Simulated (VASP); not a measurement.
TaSe2, 3 atoms in the cell. It takes space group R3m (No. 160, trigonal). The conventional cell has a = 3.472 Å, b = 3.472 Å, c = 20.218 Å, α = 90.00°, β = 90.00°, γ = 120.00°. Ta (site symmetry 3m) is surrounded by 6 Se at 2.60 to 2.61 Å. Around Se (site symmetry 3m) lie 3 Ta at 2.61 Å. Around Se (site symmetry 3m) lie 3 Ta at 2.60 Å. Measurements of this composition are mostly on another form, of space group No. 194.

- Program: VASP 6.6.1
- Task: electric field gradients
- Functional: PBEsol
- Potentials or basis: VASP PAW PBE potentials, release 64 (Ta_pv, Se)
- Cutoff: 520 eV
- k mesh: 9 × 9 × 9
- Occupations: gaussian, width 0.02 eV
- Spin: no spin polarisation
- Further INCAR settings: ALGO = Normal; EDIFF = 1e-08

Potentials or basis: VASP PAW PBE potentials, release 64 (Ta_pv, Se).

The run is started by

```bash
$ cat potpaw_PBE.64/Ta_pv/POTCAR potpaw_PBE.64/Se/POTCAR > POTCAR
$ mpirun -np 1 vasp_std > vasp.out
```

Hardware: 1 thread of Intel(R) Xeon(R) Platinum 8488C (Sapphire Rapids), with other jobs on the host.

**Question.** Estimate the wall time of this run.

**Answer.** Run time: 6.9 min on 1 thread of Intel(R) Xeon(R) Platinum 8488C (Sapphire Rapids) (shared host), peak memory 0.44 GiB. Counts: scf iterations 17, k points 85.
